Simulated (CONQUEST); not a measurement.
AlAs:

```xyz
4
Lattice="4.0028 0.0000 0.0000 0.0000 4.0028 0.0000 0.0000 0.0000 5.6608" Properties=species:S:1:pos:R:3 pbc="T T T"
As    1.9502    3.9937    4.2431
As    3.9516    1.9923    1.4127
Al    1.9962    2.0192    2.7889
Al    3.9976    0.0178    5.6193
```

The cell isn't the ideal one: atoms moved at random, drawn with an rms of 0.05 Å.

Base run:

| Quantity | Value |
| --- | --- |
| Program | CONQUEST 1.3 |
| Functional | PBE |
| Potentials or basis | PseudoDojo NC PBE, SZ, grid cutoff 120 Ha |
| k mesh | 7 × 7 × 5 |
| Occupations | fermi-dirac, width 0.05 eV |
| Spin | no spin polarisation |

Its results: band gap on the k mesh 2.10 eV; pressure 8.2 GPa; largest force 0.892 eV/Å.

The run is repeated on the same cell with these changes: potentials or basis from PseudoDojo NC PBE, SZ, grid cutoff 120 Ha to PseudoDojo NC PBE, DZ, grid cutoff 120 Ha. What comes out?

Band gap on the k mesh 1.57 eV; pressure 4.9 GPa; largest force 0.707 eV/Å.

Caveats: the atomic basis is small; an odd mesh through Γ misses points on the zone boundary, where band edges often lie; the basis of atomic orbitals isn't converged, which shifts pressures, moduli and gaps.

Of two timed runs behind this (PBE single point), the shorter took 10 s of wall time and the longer 21 s, on one thread of Intel Xeon Gold 6455B (Sapphire Rapids). Launch command: `Conquest`. The hosts were shared, so the times are rough.
